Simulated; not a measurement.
An input (plane waves, PAW) for BaPtSi3 that has something wrong with it:

```yaml
crystal:
  lattice:
    - [-2.2202008129, 2.2202008129, 5.0432117322]
    - [2.2202008129, -2.2202008129, 5.0432117322]
    - [2.2202008129, 2.2202008129, -5.0432117322]
  atoms:
    - { symbol: Ba, position: [0.6011724406, 0.6011724406, 0.0] }
    - { symbol: Pt, position: [0.249331801, 0.249331801, 0.0] }
    - { symbol: Si, position: [0.9940381115, 0.9940381115, 0.0] }
    - { symbol: Si, position: [0.3571283284, 0.8571283284, 0.5] }
    - { symbol: Si, position: [0.8571283284, 0.3571283284, 0.5] }
basis:
  ecutwfc: 420
  ecutrho_ratio: 4
kpoints:
  mp_grid: { grid: [10, 10, 10] }
hamiltonian:
  xc: pbe
scf:
  OCCUPATIONS: { method: gaussian, width: 0.05 }
  max_iter: 75
output:
  forces: true
  stress: true
```

Launched as:
```sh
dft run input.yaml --threads 4 --pin off --max-ram 7168MiB --backend cpu --events-out ev --progress --plain --runs-dir out
```

Q: What is wrong with it?

A: A misspelt key. Against the sound input: scf.occupations: "occupations" → "OCCUPATIONS" (the cap on iterations is only a precaution).

What the program printed:

```
Error: YAML parse error: error: line 20 column 3: unknown field `OCCUPATIONS`, expected one of max_iter, algorithm, n_extra_bands, self_checks, convergence, lower_state_search, omitted_lower_state_checks, lower_solution_reach, mixing, occupations, eigensolver, initial_density, exx
  --> <input>:20:3
   |
```

The input was refused before any iteration. It ran for 0.02 s on 4 threads of Arm Neoverse V1, with other jobs on the host, peak memory 0.022 GiB. The run before the change (PBE, 420 eV, 10×10×10 mesh) gave:

| run | P (GPa) | gap on the mesh (eV) | cell moment (μB) | largest force component (eV/Å) |
| --- | --- | --- | --- | --- |
| sound | 0.0 | metal | – | 0.007 |

The chain of runs began from a structure of the Materials Project database, expanded in volume; all values here are this work's own. Such entries can be computed or ordered models and not known phases.
